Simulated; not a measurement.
Crystal: Mg3Sb2.

```
Sb Mg
1.0
     4.58200    0.00000    0.00000
    -2.29100    3.96813    0.00000
     0.00000    0.00000    7.24400
Sb Mg
2 3
Direct
  0.66667 0.33333 0.76500
  0.33333 0.66667 0.23500
  0.00000 0.00000 0.00000
  0.66667 0.33333 0.37000
  0.33333 0.66667 0.63000
```

Base run:

* Program: an electronic-structure code
* Functional: LDA
* Potentials or basis: all-electron LAPW, scalar-relativistic
* Cutoff: 181 eV
* Density cutoff: 725 eV
* Basis error allowed: 0.002 eV/atom
* k mesh: 7 × 7 × 4
* Occupations: fermi-dirac, width 0.05 eV
* Spin: no spin polarisation

Its results: band gap on the k mesh 0.30 eV, indirect (least direct gap 1.02 eV); pressure -1.9 GPa; largest force 0.348 eV/Å.

The run is repeated on the same cell with these changes: functional from LDA to PBEsol. What comes out?

Band gap on the k mesh 0.36 eV, indirect (least direct gap 1.11 eV); pressure -0.5 GPa; largest force 0.450 eV/Å.

PBEsol binds less tightly than LDA, so the same cell stands under more pressure.

Caveats: spin-orbit coupling is left out, which moves the levels of the heavy elements; the mesh misses the band edges, which the band path finds closer together (some runs).

Not every run made on this cell is shown here.

Wall-clock times with 5 atoms in the input: LDA band structure, 16 s; PBEsol band structure, 17 s. They ran on 4 threads of Intel Xeon at 2.5 GHz (Skylake/Cascade Lake). Each time covers all that its run computed. The hosts were shared with other jobs. The program was a development build.
